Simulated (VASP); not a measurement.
# WS2 (Tungstenite) (P6_3/mmc) in VASP: settings compared

The runs below take WS2 (Tungstenite) through relaxation of cell and atoms, with PBE+D3(BJ), r2SCAN, PBE.

All numbers are computed with VASP 6.6.1; they aren't measurements. Logs are shortened: lines on timing, memory, paths and dates and some standing lists are left out, and cuts for length are marked.

## Step 1: The crystal as given

The structure is hexagonal, space group P6_3/mmc (No. 194). Conventional cell: a = 3.155 Å, b = 3.155 Å, c = 12.141 Å, α = 90.00°, β = 90.00°, γ = 120.00°. W (site symmetry -6m2) is surrounded by 6 S at 2.41 Å. Around S (site symmetry 3m) lie 3 W at 2.41 Å.

## Step 2: Relaxation of cell and atoms, PBE+D3(BJ)

The input, INCAR:

```
ALGO     = Normal         # electronic algorithm
EDIFF    = 1E-7           # SCF threshold, eV
EDIFFG   = -0.005         # ionic threshold
ENCUT    = 600            # plane-wave cutoff, eV
GGA      = PE             # functional
IBRION   = 2              # ionic algorithm
ISIF     = 3              # what is computed and relaxed
ISMEAR   = 0              # smearing method
IVDW     = 12             # dispersion correction
KPAR     = 2            
LASPH    = True           # aspherical terms in the spheres
LCHARG   = False          # write CHGCAR
LREAL    = False          # projectors in reciprocal space
LWAVE    = False          # write WAVECAR
NELM     = 80             # most SCF steps
NSW      = 90             # ionic steps
PREC     = Accurate       # precision mode
SIGMA    = 0.03           # smearing width, eV
```

The input, KPOINTS:

```
k-points
0
Gamma
  12 12 3
```

The input, POSCAR:

```
WS2                                     
1.0
    3.1550967586      0.0000000000      0.0000000000
   -1.5775483793      2.7323939444      0.0000000000
   -0.0000000000      0.0000000000     12.1413677971
  W               S             
     2     4
Direct
     0.3333333332999970    0.6666666667000030    0.2500000000000000
     0.6666666667000030    0.3333333332999970    0.7500000000000000
     0.3333333332999970    0.6666666667000030    0.6203170826951161
     0.6666666667000030    0.3333333332999970    0.1203170826951162
     0.3333333332999970    0.6666666667000030    0.8796829173048839
     0.6666666667000030    0.3333333332999970    0.3796829173048837
```

Potentials or basis: VASP PAW PBE potentials, release 64 (W_sv, S).

Run with:

```bash
cat potpaw_PBE.64/W_sv/POTCAR potpaw_PBE.64/S/POTCAR > POTCAR
mpirun -np 2 vasp_std > vasp.out
```

OUTCAR:

```text
EDIFF = 1E-7
   EDIFFG = -0.005
   ENCUT = 600
   GGA = PE
   IBRION = 2
   ISIF = 3
   ISMEAR = 0
   IVDW = 12
   LASPH = True
   LREAL = False
   NELM = 80
   NSW = 90
   PREC = Accurate
 IVDW          = 12

 ion  position               nearest neighbor table
   1  0.333  0.667  0.250-   4 2.41   6 2.41   4 2.41   6 2.41   4 2.41   6 2.41
   2  0.667  0.333  0.750-   3 2.41   5 2.41   3 2.41   5 2.41   3 2.41   5 2.41
   3  0.333  0.667  0.620-   2 2.41   2 2.41   2 2.41
   4  0.667  0.333  0.120-   1 2.41   1 2.41   1 2.41
   5  0.333  0.667  0.880-   2 2.41   2 2.41   2 2.41
   6  0.667  0.333  0.380-   1 2.41   1 2.41   1 2.41

  LATTYP: Found a hexagonal cell.
 ALAT       =     3.1550967586
 C/A-ratio  =     3.8481760548

  Lattice vectors:

 A1 = (   3.1550967586,   0.0000000000,   0.0000000000)
 A2 = (  -1.5775483793,   2.7323939444,   0.0000000000)
 A3 = (   0.0000000000,   0.0000000000,  12.1413677971)

Analysis of symmetry for initial positions (statically):
=====================================================================
 Subroutine PRICEL returns:
 Original cell was already a primitive cell.

 Routine SETGRP: Setting up the symmetry group for a
 hexagonal supercell.

 Subroutine GETGRP returns: Found 24 space group operations
 (whereof 12 operations were pure point group operations)
 out of a pool of 24 trial point group operations.

The static configuration has the point symmetry D_3d.
 The point group associated with its full space group is D_6h.

Analysis of symmetry for dynamics (positions and initial velocities):
=====================================================================
 Subroutine PRICEL returns:
 Original cell was already a primitive cell.

 Routine SETGRP: Setting up the symmetry group for a
 hexagonal supercell.

 Subroutine GETGRP returns: Found 24 space group operations
 (whereof 12 operations were pure point group operations)
 out of a pool of 24 trial point group operations.

The dynamic configuration has the point symmetry D_3d.
 The point group associated with its full space group is D_6h.

 Subroutine INISYM returns: Found 24 space group operations
 (whereof 12 operations are pure point group operations),
 and found     1 'primitive' translations

----------------------------------------------------------------------------------------

                                     Primitive cell

  volume of cell :     104.6703

  direct lattice vectors                    reciprocal lattice vectors
     3.155096759  0.000000000  0.000000000     0.316947491  0.182989719  0.000000000
    -1.577548379  2.732393944  0.000000000     0.000000000  0.365979438  0.000000000
     0.000000000  0.000000000 12.141367797     0.000000000  0.000000000  0.082363043

  length of vectors
     3.155096759  3.155096759 12.141367797     0.365979438  0.365979438  0.082363043

  position of ions in fractional coordinates (direct lattice)
     0.333333333  0.666666667  0.250000000
     0.666666667  0.333333333  0.750000000
     0.333333333  0.666666667  0.620317083
     0.666666667  0.333333333  0.120317083
     0.333333333  0.666666667  0.879682917
     0.666666667  0.333333333  0.379682917

  ion indices of the primitive-cell ions
   primitive index   ion index
                 1           1
                 2           2
                 3           3
                 4           4
                 5           5
                 6           6

----------------------------------------------------------------------------------------

 KPOINTS: k-points

Automatic generation of k-mesh.
 Grid dimensions read from file:
 generate k-points for:   12   12    3

 Generating k-lattice:

  Cartesian coordinates                     Fractional coordinates (reciprocal lattice)
     0.026412291  0.015249143  0.000000000     0.083333333  0.000000000  0.000000000
     0.000000000  0.030498286  0.000000000     0.000000000  0.083333333  0.000000000
     0.000000000  0.000000000  0.027454348     0.000000000  0.000000000  0.333333333

  Length of vectors
     0.030498286  0.030498286  0.027454348

  Shift w.r.t. Gamma in fractional coordinates (k-lattice)
     0.000000000  0.000000000  0.000000000

 Subroutine IBZKPT returns following result:
 ===========================================

 Found     38 irreducible k-points:

 Following reciprocal coordinates:
            Coordinates               Weight
  0.000000  0.000000  0.000000      1.000000
  0.083333  0.000000  0.000000      6.000000
  0.166667  0.000000  0.000000      6.000000
  0.250000  0.000000  0.000000      6.000000
  0.333333  0.000000  0.000000      6.000000
  0.416667 -0.000000  0.000000      6.000000
[... 16 lines left out ...]
  0.250000  0.000000  0.333333     12.000000
  0.333333  0.000000  0.333333     12.000000
 [... further k-points ...]
   k-points           NKPTS =     38   k-points in BZ     NKDIM =     38   number of bands    NBANDS=     31
   number of dos      NEDOS =    301   number of ions     NIONS =      6
   total plane-waves  NPLWV =  76832
   dimension x,y,z NGX =    28 NGY =   28 NGZ =   98
   dimension x,y,z NGXF=    56 NGYF=   56 NGZF=  196
   ions per type =               2   4
   NGX,Y,Z   is equivalent  to a cutoff of  14.75, 14.75, 13.42 a.u.
   NGXF,Y,Z  is equivalent  to a cutoff of  29.51, 29.51, 26.84 a.u.
 SYSTEM =  unknown system
   PREC   = accura    normal or accurate (medium, high low for compatibility)
   ISTART =      0    job   : 0-new  1-cont  2-samecut
   ICHARG =      2    charge: 1-file 2-atom 10-const
   ISPIN  =      1    spin polarized calculation?
   LNONCOLLINEAR =      F non collinear calculations
   LSORBIT =      F    spin-orbit coupling
   LASPH  =      T    aspherical Exc in radial PAW
   ENCUT  =  600.0 eV  44.10 Ry    6.64 a.u.   6.30  6.30 24.25*2*pi/ulx,y,z
   NELM   =     80;   NELMIN=  2; NELMDL= -5     # of ELM steps
   EDIFF  = 0.1E-06   stopping-criterion for ELM
   LREAL  =      F    real-space projection
   EDIFFG = -.5E-02   stopping-criterion for IOM
   NSW    =     90    number of steps for IOM
   IBRION =      2    ionic relax: 0-MD 1-quasi-New 2-CG
   NFREE  =      1    steps in history (QN), initial steepest desc. (CG)
   ISIF   =      3    stress and relaxation
   ISYM   =      2    0-nonsym 1-usesym 2-fastsym
   POTIM  = 0.5000    time-step for ionic-motion
   TEBEG  =    0.0;   TEEND  =   0.0 temperature during run
   PSTRESS=    0.0 pullay stress
   NELECT =      52.0000    total number of electrons
   NUPDOWN=      -1.0000    fix difference up-down
   EMIN   =  10.00;   EMAX   =-10.00  energy-range for DOS
   EFERMI =   0.00;   METHOD = LEGACY
   ISMEAR =     0;   SIGMA  =   0.03  broadening in eV -4-tet -1-fermi 0-gaus
   EFERMI_NEDOS =   21; number of points for ismear=-14 and -15
   IALGO  =     38    algorithm
   IMIX   =      4    mixing-type and parameters
     AMIX     =   0.40;   BMIX     =  1.00
     AMIX_MAG =   1.60;   BMIX_MAG =  1.00
  volume/ion in A,a.u.               =      17.45       117.73
  Fermi-wavevector in a.u.,A,eV,Ry     =   1.296586  2.450193 22.873242  1.681136
  Thomas-Fermi vector in A             =   2.428033
   LORBIT       =      0    0 simple, 1 ext, 2 COOP (PROOUT), +10 PAW based schemes
   GGA     = PE    functional components
   LHFCALC =     F    Hartree Fock is set to
   AEXX    =    0.0000 exact exchange contribution
   IVDW    =    12    specifies the selected vdW correction
   LEPSILON=     F    determine dielectric tensor
   LRPA    =     F    only Hartree local field effects (RPA)
 conjugate gradient relaxation of ions
 non-spin polarized calculation
 Gauss-broadening in eV      SIGMA  =   0.03
  energy-cutoff  :      600.00
  volume of cell :      104.67
 maximum number of plane-waves:      3505
 NGX is ok and might be reduce to    28
   NGX = 13   NGY = 13   NGZ = 49

--------------------------------------- Ionic step        1  -------------------------------------------

 number of electron      51.9999997 magnetization

 Free energy of the ion-electron system (eV)
  ---------------------------------------------------
  ext. energy  EPLUGINS =         0.00000000
  ---------------------------------------------------
  free energy    TOTEN  =       -47.19272818 eV

  energy without entropy =      -47.19272818  energy(sigma->0) =      -47.19272818

------------------------ aborting loop because EDIFF is reached ----------------------------------------

 Edisp (eV)   -2.60890

 E8    (eV) :    -1.0964

  FORCE on cell =-STRESS in cart. coord.  units (eV):
  Direction    XX          YY          ZZ          XY          YZ          ZX
  --------------------------------------------------------------------------------------
  -------------------------------------------------------------------------------------
  Total      -0.06528    -0.06528    -0.03142     0.00000     0.00000    -0.00000
  in kB      -0.99922    -0.99922    -0.48099     0.00000     0.00000    -0.00000
  external pressure =       -0.83 kB  Pullay stress =        0.00 kB
[... 201 lines left out ...]
  energy  without entropy=      -49.8016458150  energy(sigma->0) =      -49.80164582

--------------------------------------- Ionic step        6  -------------------------------------------

 number of electron      51.9999997 magnetization

 Free energy of the ion-electron system (eV)
  ---------------------------------------------------
  ext. energy  EPLUGINS =         0.00000000
  ---------------------------------------------------
  free energy    TOTEN  =       -47.19125000 eV

  energy without entropy =      -47.19125000  energy(sigma->0) =      -47.19125000

 E-fermi :   7.9222     XC(G=0): -11.0776

 val. band max:        7.7282666188   @ k =   0.0000   0.0000   0.0000
 cond. band min:       8.6354263003   @ k =   0.1667   0.1667   0.0000
 fundamental gap:      0.9071596815
 Fermi energy:         7.9222076800

 k-point     1 :       0.0000    0.0000    0.0000
  band No.  band energies     occupation
      1     -66.9205      2.00000
      2     -66.9205      2.00000
      3     -31.1779      2.00000
      4     -31.1778      2.00000
      5     -30.9999      2.00000
      6     -30.9999      2.00000
[... 805 lines left out ...]
     30       9.8830      0.00000
     31      10.7613      0.00000

 [... further k-points ...]

------------------------ aborting loop because EDIFF is reached ----------------------------------------

 Edisp (eV)   -2.61040

 E8    (eV) :    -1.0970

  FORCE on cell =-STRESS in cart. coord.  units (eV):
  Direction    XX          YY          ZZ          XY          YZ          ZX
  --------------------------------------------------------------------------------------
  -------------------------------------------------------------------------------------
  Total      -0.00676    -0.00676    -0.02055     0.00000    -0.00000     0.00000
  in kB      -0.10354    -0.10354    -0.31477     0.00000    -0.00000     0.00000
  external pressure =       -0.17 kB  Pullay stress =        0.00 kB
[... 21 lines left out ...]
  FREE ENERGIE OF THE ION-ELECTRON SYSTEM (eV)
  ---------------------------------------------------
  free  energy   TOTEN  =       -49.8016494189 eV

  energy  without entropy=      -49.8016494189  energy(sigma->0) =      -49.80164942

 reached required accuracy - stopping structural energy minimisation
```

Run time: 2.3 min. Hardware: 2 MPI ranks of Intel Xeon 6975P-C (Granite Rapids), shared host; peak memory 0.33 GiB.

Results:

- Free energy: -49.8016 eV
- Relaxed volume: 17.44 Å³/atom
- Relaxed cell: a = 3.154 Å, b = 3.154 Å, c = 12.142 Å, α = 90.00°, β = 90.00°, γ = 120.00°
- Space group after relaxing (to 0.05 Å): P6_3/mmc (No. 194)
- Energy gained by relaxing: 0.0 meV/atom
- Ionic steps: 6
- Pressure after relaxing: 0.0 GPa
- Band gap on the k mesh: 0.91 eV, indirect (least direct gap 1.83 eV)
- Dispersion energy per atom: -0.435 eV

Final structure:
```
W S
1.0
     3.15410    0.00000    0.00000
    -1.57705    2.73153    0.00000
     0.00000    0.00000   12.14229
W S
2 4
Direct
  0.33333 0.66667 0.25000
  0.66667 0.33333 0.75000
  0.33333 0.66667 0.62030
  0.66667 0.33333 0.12030
  0.33333 0.66667 0.87970
  0.66667 0.33333 0.37970
```

Caveat: spin-orbit coupling is left out, which moves the levels of the heavy elements; an odd mesh through Γ misses points on the zone boundary, where band edges often lie.

## Step 3: Relaxation of cell and atoms, r2SCAN

This run uses another cell than the first one, of 18.24 Å³/atom, 1.046 times its volume.

The input, INCAR:

```
SYSTEM = WS2
PREC     = Accurate       ! precision mode
ENCUT    = 600            ! plane-wave cutoff, eV
EDIFF    = 1E-6           ! SCF threshold, eV
ISMEAR   = 0              ! smearing method
SIGMA    = 0.03           ! smearing width, eV
LREAL    = .FALSE.        ! projectors in reciprocal space
LASPH    = .TRUE.         ! aspherical terms in the spheres
NELM     = 80             ! most SCF steps
ALGO     = Normal         ! electronic algorithm
ISIF     = 3              ! what is computed and relaxed
LWAVE    = .FALSE.        ! write WAVECAR
LCHARG   = .FALSE.        ! write CHGCAR
METAGGA  = R2SCAN         ! meta-GGA
LMIXTAU  = .TRUE.       
IBRION   = 2              ! ionic algorithm
NSW      = 90             ! ionic steps
EDIFFG   = -0.01          ! ionic threshold
KPAR     = 2
```

The input, KPOINTS:

```
Automatic mesh
0
G
  12 12 3
  0 0 0
```

The input, POSCAR:

```
WS2
1.0
    3.1800000000      0.0000000000      0.0000000000
   -1.5900000000      2.7539607840      0.0000000000
    0.0000000000      0.0000000000     12.5000000000
W S
2 4
Direct
    0.3333333333      0.6666666667      0.2500000000
    0.6666666667      0.3333333333      0.7500000000
    0.3333333333      0.6666666667      0.6250000000
    0.6666666667      0.3333333333      0.1250000000
    0.3333333333      0.6666666667      0.8750000000
    0.6666666667      0.3333333333      0.3750000000
```

Potentials or basis: VASP PAW PBE potentials, release 64 (W_sv, S).

Run with:

```bash
cat potpaw_PBE.64/W_sv/POTCAR potpaw_PBE.64/S/POTCAR > POTCAR
mpirun -np 2 vasp_std > vasp.out
```

It took 54 min on 2 MPI ranks of Intel Xeon Platinum 8559C (Emerald Rapids), shared host; peak memory 0.37 GiB.

Results (log left out):

| Item | Value |
| --- | --- |
| Free energy | -140.1676 eV |
| Relaxed volume | 19.05 Å³/atom |
| Relaxed cell | a = 3.183 Å, b = 3.183 Å, c = 13.024 Å, α = 90.00°, β = 90.00°, γ = 120.00° |
| Space group after relaxing (to 0.05 Å) | P6_3/mmc (No. 194) |
| Energy gained by relaxing | 3.2 meV/atom |
| Ionic steps | 15 |
| Pressure after relaxing | 0.1 GPa |
| Largest force after relaxing | 0.006 eV/Å |
| Band gap on the k mesh | 1.36 eV, indirect (least direct gap 1.87 eV) |

Forces on the atoms (eV/Å):
```
W    0.000  0.000  0.000
W    0.000  0.000  0.000
S    0.000  0.000 -0.006
S    0.000  0.000 -0.006
S    0.000  0.000  0.006
S    0.000  0.000  0.006
```

The path:
```tsv
step	energy change (eV)	largest force (eV/Å)	pressure (GPa)	volume (Å³)
1	0.0000	0.0945	0.44	109.47
2	-0.0028	0.1464	-0.30	110.27
3	-0.0032	0.1744	-0.70	110.71
4	-0.0043	0.1565	-0.62	110.81
5	-0.0071	0.1002	-0.49	111.13
6	-0.0106	0.0109	-0.16	111.76
7	-0.0082	0.2345	0.58	113.03
8	-0.0111	0.0772	0.09	112.13
9	-0.0140	0.0573	0.04	112.49
10	-0.0187	0.0022	-0.02	113.57
11	-0.0192	0.0256	-0.04	113.99
12	-0.0192	0.0282	-0.04	114.02
13	-0.0193	0.0038	0.10	114.08
14	-0.0193	0.0014	0.12	114.09
15	-0.0194	0.0058	0.06	114.29
```

Final structure:
```yaml
crystal:
  lattice:
    - [3.18325, 0.00000, 0.00000]
    - [-1.59162, 2.75678, 0.00000]
    - [0.00000, 0.00000, 13.02356]
  atoms:
    - { symbol: W, position: [0.33333, 0.66667, 0.25000] }
    - { symbol: W, position: [0.66667, 0.33333, 0.75000] }
    - { symbol: S, position: [0.33333, 0.66667, 0.63025] }
    - { symbol: S, position: [0.66667, 0.33333, 0.13025] }
    - { symbol: S, position: [0.33333, 0.66667, 0.86975] }
    - { symbol: S, position: [0.66667, 0.33333, 0.36975] }
```

Levels at points of the mesh, in eV from the valence-band top:
```csv
k point,band 23,band 24,band 25,band 26,band 27,band 28,band 29,band 30
"(0.00, 0.00, 0.00)",-2.30,-1.88,-0.92,0.00,2.53,2.53,2.54,2.54
"(0.50, 0.00, 0.00)",-2.02,-1.92,-1.58,-1.48,2.45,2.48,2.84,3.00
```

Caveat: the PAW data sets were made with another functional, which shifts forces and pressure a little; spin-orbit coupling is left out, which moves the levels of the heavy elements; an odd mesh through Γ misses points on the zone boundary, where band edges often lie. r2SCAN opens gaps a little over a GGA but as a rule still falls short of measured ones.

[end of part 1 of 2]
